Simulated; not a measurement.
Runs of the program on TiAs. It takes space group P6_3/mmc (No. 194, hexagonal). Conventional cell: a = 3.650 Å, b = 3.650 Å, c = 12.300 Å, α = 90.00°, β = 90.00°, γ = 120.00°. As (site symmetry -6m2) has 6 Ti at 2.61 Å as nearest neighbours. As (site symmetry -3m) is surrounded by 6 Ti at 2.61 Å. Ti (site symmetry 3m) has 6 As at 2.61 Å as nearest neighbours.

```tsv
task	level	U	cell	cutoff (eV)	points for each segment of the path	hubbard projectors	double counting	gap on the mesh (eV)	pressure (GPa)	relaxed volume (Å³/atom)	largest force (eV/Å)
band structure	PBEsol+U	Ti d U = 5 eV	as given	420	10	ortho-atomic (the default)	fll (the default)	none	(a)	-	0.40
band structure	PBEsol+U	Ti d U = 8 eV	as given	420	10	ortho-atomic (the default)	fll (the default)	none	10.9	-	0.61
relaxation of cell and atoms	r2SCAN	-	relaxed	500	-	-	-	none	0.0	(b)	-
band structure	PBEsol+U	Ti d U = 1 eV	as given	420	10	ortho-atomic (the default)	fll (the default)	none	-5.0	-	0.83
relaxation of cell and atoms	LDA	-	relaxed	420	-	-	-	none	0.0	16.32	0.01
band structure	PBEsol+U	Ti d U = 2 eV	as given	420	10	ortho-atomic (the default)	fll (the default)	none	-4.1	-	0.74
band structure	PBEsol	-	as given	420	10	-	-	none	-5.9	-	0.89
```

Alike in all rows: potentials or basis built-in PAW; no spin polarisation; k mesh 8 × 8 × 3; smearing fermi-dirac 0.05 eV.

Problem. Fill in the values left out.

Solution. (a) 1.6; (b) 17.27.

Caveats: the PAW data sets come from PBE, with cores solved anew for the run's functional, which leaves a small shift of forces and pressure; U without spin polarisation on a metal has little footing (some runs); the U is typed as a test and isn't derived for this compound (some runs); the plane-wave basis is chosen anew once the cell has moved, so the energies of steps on either side of that aren't comparable (some runs).

A k mesh can miss the band edges, and the runs leave out spin-orbit coupling on As.

A gap of «none» marks a metal or a gap under the smearing width.

Not every run made on this cell is shown here.

Wall time of the runs with 8 atoms in the input: PBEsol+U band structure (4 runs), 10 to 11 s each; PBEsol band structure, 12 s; LDA cell relaxation, 36 s; r2SCAN cell relaxation, 76 s. They ran on 4 threads of Arm Neoverse V2 or Intel Xeon at 2.5 GHz (Skylake/Cascade Lake). Launch command: `dft run input.yaml --threads 4 --pin off --max-ram 11264MiB --backend cpu --events-out ev --progress --plain --runs-dir out`. Each time covers all that its run computed. The hosts were shared, and the program was a development build.
